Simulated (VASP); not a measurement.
# VO2 (P2_1/c) in VASP: notebook

Runs on VO2. Level: PBE. Tasks: single point.

Program: VASP 6.6.1. These are calculated values, not measurements. Logs are shortened: lines on timing, memory, paths and dates and some standing lists are left out, and cuts for length are marked.

**1. The crystal as given**

Symmetry: P2_1/c, No. 14, monoclinic system. Conventional cell: a = 5.436 Å, b = 4.505 Å, c = 5.434 Å, α = 90.00°, β = 112.01°, γ = 90.00°. V (site symmetry 1) is surrounded by 6 O at 1.88 to 2.00 Å. O (site symmetry 1) has 3 V at 1.88 to 2.00 Å as nearest neighbours. O (site symmetry 1) has 3 V at 1.93 to 1.97 Å as nearest neighbours.

The cell is a database's computed one.

**2. Single point, PBE, collinear spin, ferromagnetic start**

INCAR

```
SYSTEM = VO2
  PREC = Accurate
  ENCUT = 520
  EDIFF = 1E-6
  ISMEAR = 0
  SIGMA = 0.011
  LREAL = .FALSE.
  LASPH = .TRUE.
  NELM = 100
  ALGO = Fast
  ISIF = 2
  LWAVE = .FALSE.
  LCHARG = .TRUE.
  ISPIN = 2
  MAGMOM = 2 2 2 2 0 0 0 0 0 0 0 0
  LORBIT = 11
  LMAXMIX = 4
  GGA = PE
  LELF = .TRUE.
  LVHAR = .TRUE.
  NBANDS = 66
```

KPOINTS

```
Automatic mesh
0
G
  5 6 5
  0 0 0
```

POSCAR

```
VO2
1.0
    5.4364849039      0.0000000000      0.0000000000
    0.0000000000      4.5049560000      0.0000000000
   -2.0368015928      0.0000000000      5.0376292691
V O
4 8
Direct
    0.2491670000      0.0042160000      0.2451840000
    0.7508330000      0.5042160000      0.2548160000
    0.7508330000      0.9957840000      0.7548160000
    0.2491670000      0.4957840000      0.7451840000
    0.4008060000      0.2986290000      0.1009500000
    0.5991940000      0.7986290000      0.3990500000
    0.5991940000      0.7013710000      0.8990500000
    0.4008060000      0.2013710000      0.6009500000
    0.1001550000      0.7983150000      0.9009400000
    0.8998450000      0.2983150000      0.5990600000
    0.8998450000      0.2016850000      0.0990600000
    0.1001550000      0.7016850000      0.4009400000
```

Potentials or basis: VASP PAW PBE potentials, release 64 (V_sv, O).

The run is started by

```console
$ cat potpaw_PBE.64/V_sv/POTCAR potpaw_PBE.64/O/POTCAR > POTCAR
$ mpirun -np 1 vasp_std > vasp.out
```

OUTCAR:

```text
SYSTEM = VO2
   PREC = Accurate
   ENCUT = 520
   EDIFF = 1E-6
   ISMEAR = 0
   LREAL = .FALSE.
   LASPH = .TRUE.
   NELM = 100
   ISIF = 2
   ISPIN = 2
   LORBIT = 11
   GGA = PE

 ion  position               nearest neighbor table
   1  0.249  0.004  0.245-   5 1.88  12 1.93   9 1.97  11 1.97   6 2.00   8 2.00
   2  0.751  0.504  0.255-   6 1.88  11 1.93  10 1.97  12 1.97   5 2.00   7 2.00
   3  0.751  0.996  0.755-   7 1.88  10 1.93  11 1.97   9 1.97   8 2.00   6 2.00
   4  0.249  0.496  0.745-   8 1.88   9 1.93  12 1.97  10 1.97   7 2.00   5 2.00
   5  0.401  0.299  0.101-   1 1.88   2 2.00   4 2.00
   6  0.599  0.799  0.399-   2 1.88   1 2.00   3 2.00
   7  0.599  0.701  0.899-   3 1.88   4 2.00   2 2.00
   8  0.401  0.201  0.601-   4 1.88   3 2.00   1 2.00
   9  0.100  0.798  0.901-   4 1.93   1 1.97   3 1.97
  10  0.900  0.298  0.599-   3 1.93   2 1.97   4 1.97
  11  0.900  0.202  0.099-   2 1.93   3 1.97   1 1.97
  12  0.100  0.702  0.401-   1 1.93   4 1.97   2 1.97

  LATTYP: Found a simple monoclinic cell.
 ALAT       =     5.4338080000
 B/A-ratio  =     0.8290605778
 C/A-ratio  =     1.0004926387
 COS(beta)  =    -0.3748387121

  Lattice vectors:

 A1 = (  -2.0368015928,   0.0000000000,   5.0376292691)
 A2 = (   0.0000000000,  -4.5049560000,   0.0000000000)
 A3 = (   5.4364849039,   0.0000000000,   0.0000000000)

Analysis of symmetry for initial positions (statically):
=====================================================================
 Subroutine PRICEL returns:
 Original cell was already a primitive cell.

 Routine SETGRP: Setting up the symmetry group for a
 simple monoclinic supercell.

 Subroutine GETGRP returns: Found  4 space group operations
 (whereof  2 operations were pure point group operations)
 out of a pool of  4 trial point group operations.

The static configuration has the point symmetry S_2 .
 The point group associated with its full space group is C_2h.

Analysis of symmetry for dynamics (positions and initial velocities):
=====================================================================
 Subroutine PRICEL returns:
 Original cell was already a primitive cell.

 Routine SETGRP: Setting up the symmetry group for a
 simple monoclinic supercell.

 Subroutine GETGRP returns: Found  4 space group operations
 (whereof  2 operations were pure point group operations)
 out of a pool of  4 trial point group operations.

The dynamic configuration has the point symmetry S_2 .
 The point group associated with its full space group is C_2h.

Analysis of structural, dynamic, and magnetic symmetry:
=====================================================================
 Subroutine PRICEL returns:
 Original cell was already a primitive cell.

 Routine SETGRP: Setting up the symmetry group for a
 simple monoclinic supercell.

 Subroutine GETGRP returns: Found  4 space group operations
 (whereof  2 operations were pure point group operations)
 out of a pool of  4 trial point group operations.

The overall configuration has the point symmetry S_2 .
 The point group associated with its full space group is C_2h.

 Subroutine INISYM returns: Found  4 space group operations
 (whereof  2 operations are pure point group operations),
 and found     1 'primitive' translations

----------------------------------------------------------------------------------------

                                     Primitive cell

  volume of cell :     123.3772

  direct lattice vectors                    reciprocal lattice vectors
     5.436484904  0.000000000  0.000000000     0.183942385  0.000000000  0.074371122
     0.000000000  4.504956000  0.000000000     0.000000000  0.221977751  0.000000000
    -2.036801593  0.000000000  5.037629269     0.000000000  0.000000000  0.198506072

  length of vectors
     5.436484904  4.504956000  5.433808000     0.198408329  0.221977751  0.198506072

  position of ions in fractional coordinates (direct lattice)
[... 95 lines left out ...]
   LSORBIT =      F    spin-orbit coupling
   LASPH  =      T    aspherical Exc in radial PAW
   ENCUT  =  520.0 eV  38.22 Ry    6.18 a.u.  10.11  8.38 10.10*2*pi/ulx,y,z
   NELM   =    100;   NELMIN=  2; NELMDL= -5     # of ELM steps
   EDIFF  = 0.1E-05   stopping-criterion for ELM
   LREAL  =      F    real-space projection
   EDIFFG = 0.1E-04   stopping-criterion for IOM
   NSW    =      0    number of steps for IOM
   IBRION =     -1    ionic relax: 0-MD 1-quasi-New 2-CG
   NFREE  =      0    steps in history (QN), initial steepest desc. (CG)
   ISIF   =      2    stress and relaxation
   ISYM   =      2    0-nonsym 1-usesym 2-fastsym
   POTIM  = 0.5000    time-step for ionic-motion
   TEBEG  =    0.0;   TEEND  =   0.0 temperature during run
   PSTRESS=    0.0 pullay stress
   NELECT =     100.0000    total number of electrons
   NUPDOWN=      -1.0000    fix difference up-down
   EMIN   =  10.00;   EMAX   =-10.00  energy-range for DOS
   EFERMI =   0.00;   METHOD = LEGACY
   ISMEAR =     0;   SIGMA  =   0.01  broadening in eV -4-tet -1-fermi 0-gaus
   EFERMI_NEDOS =   21; number of points for ismear=-14 and -15
   IALGO  =     68    algorithm
   IMIX   =      4    mixing-type and parameters
     AMIX     =   0.40;   BMIX     =  1.00
     AMIX_MAG =   1.60;   BMIX_MAG =  1.00
  volume/ion in A,a.u.               =      10.28        69.38
  Fermi-wavevector in a.u.,A,eV,Ry     =   1.526382  2.884443 31.699417  2.329841
  Thomas-Fermi vector in A             =   2.634423
   LORBIT       =     11    0 simple, 1 ext, 2 COOP (PROOUT), +10 PAW based schemes
   GGA     = PE    functional components
   LHFCALC =     F    Hartree Fock is set to
   AEXX    =    0.0000 exact exchange contribution
   IVDW    =     0    specifies the selected vdW correction
   LEPSILON=     F    determine dielectric tensor
   LRPA    =     F    only Hartree local field effects (RPA)
 spin polarized calculation
 RMM-DIIS sequential band-by-band and
 Gauss-broadening in eV      SIGMA  =   0.01
  energy-cutoff  :      520.00
  volume of cell :      123.38
 maximum number of plane-waves:      3340
   NGX = 21   NGY = 17   NGZ = 21

 number of electron     100.0000000 magnetization       8.0000000

 number of electron      99.9999985 magnetization       4.0000696

 Free energy of the ion-electron system (eV)
  ---------------------------------------------------
  ext. energy  EPLUGINS =         0.00000000
  ---------------------------------------------------
  free energy    TOTEN  =      -103.36762068 eV

  energy without entropy =     -103.36678579  energy(sigma->0) =     -103.36720324

 E-fermi :   5.6754     XC(G=0): -11.5532

 val. band max:        5.6747655392   @ k =  -0.4000   0.1667   0.2000
 cond. band min:       5.6783134710   @ k =   0.2000   0.1667   0.2000
 fundamental gap:      0.0035479319
 Fermi energy:         5.6754350044

 spin component 1

 k-point     1 :       0.0000    0.0000    0.0000
  band No.  band energies     occupation
      1     -60.3388      1.00000
      2     -60.3303      1.00000
      3     -60.3201      1.00000
      4     -60.3200      1.00000
      5     -34.2896      1.00000
      6     -34.2878      1.00000
[... 1549 lines left out ...]
     61       8.4416      0.00000
     62       8.4646      0.00000

 [... further k-points ...]

 spin component 2

 k-point     1 :       0.0000    0.0000    0.0000
  band No.  band energies     occupation
      1     -59.1961      1.00000
      2     -59.1869      1.00000
      3     -59.1763      1.00000
      4     -59.1763      1.00000
      5     -33.1728      1.00000
      6     -33.1615      1.00000
[... 1549 lines left out ...]
     61       8.9795      0.00000
     62       9.0270      0.00000

 [... further k-points ...]

 [bands above 62 left out]

------------------------ aborting loop because EDIFF is reached ----------------------------------------

  FORCE on cell =-STRESS in cart. coord.  units (eV):
  Direction    XX          YY          ZZ          XY          YZ          ZX
  --------------------------------------------------------------------------------------
  -------------------------------------------------------------------------------------
  Total       -5.5263106     -1.1233980    -10.8938993      0.0000000      0.0000000     -6.7662008
  in kB      -71.7647088    -14.5884548   -141.4682541      0.0000000      0.0000000    -87.8659318
  external PRESSURE =     -75.9404726 kB  Pullay stress =       0.0000000 kB

 VOLUME and BASIS-vectors are now :
 -----------------------------------------------------------------------------
  energy-cutoff  :      520.00
  volume of cell :      123.38
      direct lattice vectors                 reciprocal lattice vectors
     5.436484904  0.000000000  0.000000000     0.183942385  0.000000000  0.074371122
     0.000000000  4.504956000  0.000000000     0.000000000  0.221977751  0.000000000
    -2.036801593  0.000000000  5.037629269     0.000000000  0.000000000  0.198506072

 POSITION                                       TOTAL-FORCE (eV/Angst)
 -----------------------------------------------------------------------------------
      0.85520      0.01899      1.23515        -0.170286     -0.066860     -0.150318
      3.56288      2.27147      1.28367         0.170286     -0.066860      0.150318
      2.54448      4.48596      3.80248         0.170286      0.066860      0.150318
     -0.16320      2.23349      3.75396        -0.170286      0.066860     -0.150318
      1.97336      1.34531      0.50855         0.173118      0.213291     -0.101107
      2.44472      3.59779      2.01027        -0.173118      0.213291      0.101107
      1.42632      3.15965      4.52908        -0.173118     -0.213291      0.101107
      0.95496      0.90717      3.02736         0.173118     -0.213291     -0.101107
     -1.29054      3.59637      4.53860        -0.075078      0.115758      0.073393
      3.67183      1.34390      3.01784         0.075078      0.115758     -0.073393
      4.69023      0.90858      0.49903         0.075078     -0.115758     -0.073393
     -0.27214      3.16106      2.01979        -0.075078     -0.115758      0.073393
 -----------------------------------------------------------------------------------
    total drift:                               -0.000000      0.000000      0.000000

  FREE ENERGIE OF THE ION-ELECTRON SYSTEM (eV)
  ---------------------------------------------------
  free  energy   TOTEN  =      -103.3676206848 eV

  energy  without entropy=     -103.3667857919  energy(sigma->0) =     -103.36720324

 total charge

# of ion       s       p       d       tot
------------------------------------------
    1        2.268   6.300   2.837  11.405
    2        2.268   6.300   2.837  11.405
    3        2.268   6.300   2.837  11.405
    4        2.268   6.300   2.837  11.405
    5        1.571   3.456   0.000   5.027
    6        1.571   3.456   0.000   5.027
    7        1.571   3.456   0.000   5.027
    8        1.571   3.456   0.000   5.027
    9        1.571   3.452   0.000   5.023
   10        1.571   3.452   0.000   5.023
   11        1.571   3.452   0.000   5.023
   12        1.571   3.452   0.000   5.023
--------------------------------------------------
tot         21.639  52.831  11.350  85.820

 magnetization (x)

# of ion       s       p       d       tot
------------------------------------------
    1        0.015   0.012   1.054   1.081
    2        0.015   0.012   1.054   1.081
    3        0.015   0.012   1.054   1.081
    4        0.015   0.012   1.054   1.081
    5       -0.002  -0.065   0.000  -0.067
    6       -0.002  -0.065   0.000  -0.067
    7       -0.002  -0.065   0.000  -0.067
    8       -0.002  -0.065   0.000  -0.067
    9       -0.002  -0.066   0.000  -0.068
   10       -0.002  -0.066   0.000  -0.068
   11       -0.002  -0.066   0.000  -0.068
   12       -0.002  -0.066   0.000  -0.068
--------------------------------------------------
tot          0.045  -0.476   4.214   3.784
```

It took 14 min on 1 thread of AMD EPYC 9R45 (Zen 5), shared host; peak memory 0.61 GiB.

Results:

```
Free energy                                           : -103.3676 eV
Pressure                                              : -7.6 GPa
Largest force                                         : 0.293 eV/Å
Band gap on the k mesh                                : none (metal or under the smearing width)
Net moment                                            : 4.00 μB per cell
Site moments                                          : V +1.08; O -0.07 μB
Valence electrons inside the program's atomic spheres : V 11.40; O 5.03, 5.02
```

Forces on the atoms (eV/Å):
```
V   -0.170 -0.067 -0.150
V    0.170 -0.067  0.150
V    0.170  0.067  0.150
V   -0.170  0.067 -0.150
O    0.173  0.213 -0.101
O   -0.173  0.213  0.101
O   -0.173 -0.213  0.101
O    0.173 -0.213 -0.101
O   -0.075  0.116  0.073
O    0.075  0.116 -0.073
O    0.075 -0.116 -0.073
O   -0.075 -0.116  0.073
```

Caveat: semilocal functionals often make such compounds metallic where correlation or magnetic order opens a gap, which also shifts bond lengths. With open d or f shells a metallic result of PBE can be an artefact of self-interaction; +U or a hybrid may open a gap.

[end of part 1 of 2]
